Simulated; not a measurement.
This script for an equation of state with a fit of Al2O3, space group R3m with the DFT code, driven from Python holds a mistake.

Script `eos_al2o3.py`:
```python
"""Bulk modulus of Al2O3 from an E(V) curve."""

import dft as az
from ase.eos import EquationOfState
from ase.units import GPa
import numpy as np

FILLING = "fixed"
CUTOFF = 470
KGRID = (8, 8, 8)

vectors0 = np.array([
    [1.50084, 0.86651, 5.76671],
    [-1.50084, 0.86651, 5.76671],
    [0.0, -1.73302, 5.76671],
])
sites = [
    ("Al", (0.80706, 0.80706, 0.80706)),
    ("Al", (0.30674, 0.30674, 0.30674)),
    ("O", (0.97183, 0.97183, 0.97183)),
    ("O", (0.41788, 0.41788, 0.41788)),
    ("O", (0.19349, 0.19349, 0.19349)),
]


def crystal_on(cell):
    crystal = az.Crystal(lattice=az.Lattice.of(cell))
    for symbol, position in sites:
        crystal = crystal.atom(symbol, position)
    return crystal

# scale the volume, keep shape and fractions
volumes, energies = [], []
for scale in np.linspace(0.88, 1.12, 7):
    cell = vectors0 * scale ** (1 / 3)
    base = (
        crystal_on(cell).calculation()
        .pseudopotentials("paw")
        .occupations(FILLING)
        .functional(az.Functional.PBESOL)
        .basis(CUTOFF)
        .kpoints(*KGRID)
    )
    data = base.run().report()
    volumes.append(abs(np.linalg.det(cell)) / len(sites))
    energies.append(data["free_energy_ev"] / len(sites))
    print(f"V = {volumes[-1]:8.4f} A^3/atom  F = {energies[-1]:.5f} eV/atom")

eos = EquationOfState(volumes, energies, eos="murnaghan")
v0, e0, bulk = eos.fit()
print(f"V0 = {v0:.4f} A^3/atom, E0 = {e0:.5f} eV/atom, B = {bulk / GPa:.1f} GPa")
```

```console
$ python eos_al2o3.py
Traceback (most recent call last):
  File "eos_al2o3.py", line 44, in <module>
    data = base.run().report()
TypeError: 'dict' object is not callable
$ echo $?
1
```

Why does it end like this?

The fault: report is a dict, not a method. The change:

```diff
--- before
+++ after
@@ -43,3 +43,3 @@
     )
-    data = base.run().report()
+    data = base.run().report
     volumes.append(abs(np.linalg.det(cell)) / len(sites))
```

After the fix:

```console
$ python eos_al2o3.py
V =   7.9195 A^3/atom  F = -547.64554 eV/atom
V =   8.2795 A^3/atom  F = -547.71967 eV/atom
V =   8.6395 A^3/atom  F = -547.76237 eV/atom
V =   8.9995 A^3/atom  F = -547.77935 eV/atom
V =   9.3595 A^3/atom  F = -547.77522 eV/atom
V =   9.7194 A^3/atom  F = -547.75376 eV/atom
V =  10.0794 A^3/atom  F = -547.71808 eV/atom
V0 = 9.1013 A^3/atom, E0 = -547.78010 eV/atom, B = 222.9 GPa
```

Reading the output:
- Absolute energies stand on the zero of these potentials, so only differences at equal settings mean something.
- Shape and fractional positions are held along the curve, so the bulk modulus is an upper value where they are free to relax.
- The structure comes from a database of computed cells and needn't be a stable or known phase.
- Timing: 36 s on 1 thread of Arm Neoverse V1, on a shared host, peak memory 0.41 GiB.
